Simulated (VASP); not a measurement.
Crystal: ZnSiN2.

```
Zn Si N
1.0
     5.23921    0.00000    0.00000
     0.00000    6.25248    0.00000
     0.00000    0.00000    5.02544
Zn Si N
4 4 8
Direct
  0.91648 0.87558 0.99458
  0.08352 0.12442 0.49458
  0.58352 0.37558 0.49458
  0.41648 0.62442 0.99458
  0.57267 0.87492 0.49394
  0.42733 0.12508 0.99394
  0.92733 0.37492 0.99394
  0.07267 0.62508 0.49394
  0.55572 0.90150 0.14834
  0.44428 0.09850 0.64834
  0.94428 0.40150 0.64834
  0.05572 0.59850 0.14834
  0.60803 0.34783 0.08914
  0.39197 0.65217 0.58914
  0.89197 0.84783 0.58914
  0.10803 0.15217 0.08914
```

The cell comes from a database or a generator and needn't be the stable form of this composition.

- Program: VASP 6.6.1
- Task: relaxation of cell and atoms
- Functional: PBE
- Potentials or basis: VASP PAW PBE potentials, release 64 (Zn, Si, N)
- Cutoff: 600 eV
- k mesh: 6 × 6 × 6
- Occupations: gaussian, width 0.03 eV
- Spin: no spin polarisation

At the start: pressure 5.6 GPa; volume 10.29 Å³/atom.

Task: Where does the relaxation end?

Result: Over 10 steps the energy falls by 4.6 meV/atom and the volume is 10.56 Å³/atom (+2.6 %); space group Pna2_1 (No. 33, to 0.05 Å).

The path:
| step | energy change (eV) | largest force (eV/Å) | pressure (GPa) | volume (Å³) |
| --- | --- | --- | --- | --- |
| 1 | 0.0000 | 0.0930 | 5.56 | 164.62 |
| 2 | 0.0053 | 0.2582 | -5.14 | 173.28 |
| 3 | -0.0711 | 0.0922 | 0.05 | 168.79 |
| 4 | -0.0727 | 0.0323 | -0.09 | 168.95 |
| 5 | -0.0728 | 0.0340 | -0.02 | 168.97 |
| 6 | -0.0727 | 0.0476 | -0.04 | 169.02 |
| 7 | -0.0728 | 0.0359 | -0.01 | 168.98 |
| 8 | -0.0728 | 0.0417 | -0.01 | 169.00 |
| 9 | -0.0730 | 0.0156 | -0.01 | 168.99 |
| 10 | -0.0730 | 0.0076 | 0.01 | 168.98 |

Final structure:
```
CELL_PARAMETERS angstrom
5.28139 0.00000 0.00000
0.00000 6.30927 0.00000
0.00000 0.00000 5.07122
ATOMIC_POSITIONS crystal
Zn 0.91624 0.87542 0.99446
Zn 0.08376 0.12458 0.49446
Zn 0.58376 0.37542 0.49446
Zn 0.41624 0.62458 0.99446
Si 0.57231 0.87489 0.49395
Si 0.42769 0.12511 0.99395
Si 0.92769 0.37489 0.99395
Si 0.07231 0.62511 0.49395
N 0.55515 0.90169 0.14876
N 0.44485 0.09831 0.64876
N 0.94485 0.40169 0.64876
N 0.05515 0.59831 0.14876
N 0.60836 0.34761 0.08883
N 0.39164 0.65239 0.58883
N 0.89164 0.84761 0.58883
N 0.10836 0.15239 0.08883
```

Run time: the PBE cell relaxation behind this (16 atoms in its input) took 70 min (wall time) on one NVIDIA H100 GPU, with one MPI rank of AMD EPYC 7R13 (Zen 3). Command: `mpirun -np 1 vasp_std > vasp.out`. The host and GPU were shared, so the time is rough.
